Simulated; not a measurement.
The system is PbClF (Matlockite).

```
Pb Cl F
1.0
     4.10600    0.00000    0.00000
     0.00000    4.10600    0.00000
     0.00000    0.00000    7.23000
Pb Cl F
2 2 2
Cartesian
  2.0530 0.0000 5.7840
  0.0000 2.0530 1.4460
  2.0530 0.0000 2.5305
  0.0000 2.0530 4.6995
  2.0530 2.0530 0.0000
  0.0000 0.0000 0.0000
```

Base run:

```yaml
Program: an electronic-structure code
Functional: PBE0
Potentials_or_basis: built-in PAW
Cutoff: "420 eV (not typed: the program's choice for these potentials)"
k_mesh: 4 × 4 × 4
Occupations: fermi-dirac, width 0.05 eV
Spin: no spin polarisation
```

Its results: band gap on the k mesh 5.19 eV, direct; pressure 1.3 GPa; largest force 0.373 eV/Å.

Task: The run is repeated on the same cell with these changes: functional from PBE0 to HSE06. What comes out?

Result: Band gap on the k mesh 4.49 eV, direct; pressure 1.5 GPa; largest force 0.381 eV/Å.

Caveats: spin-orbit coupling is left out, which as a rule narrows the gap of such compounds by several tenths of an eV; the PAW data sets come from PBE, with cores solved anew for the run's functional, which leaves a small shift of forces and pressure; the thresholds are loose for stress.

Wall times with 6 atoms in the input: HSE06 band structure, 74 s; PBE0 band structure, 84 s. They ran on one NVIDIA H100 GPU, with 2 threads of AMD EPYC 7R13 (Zen 3). The times give a sense of scale, and aren't a controlled comparison. The hosts were shared with other jobs. The program was a development build.
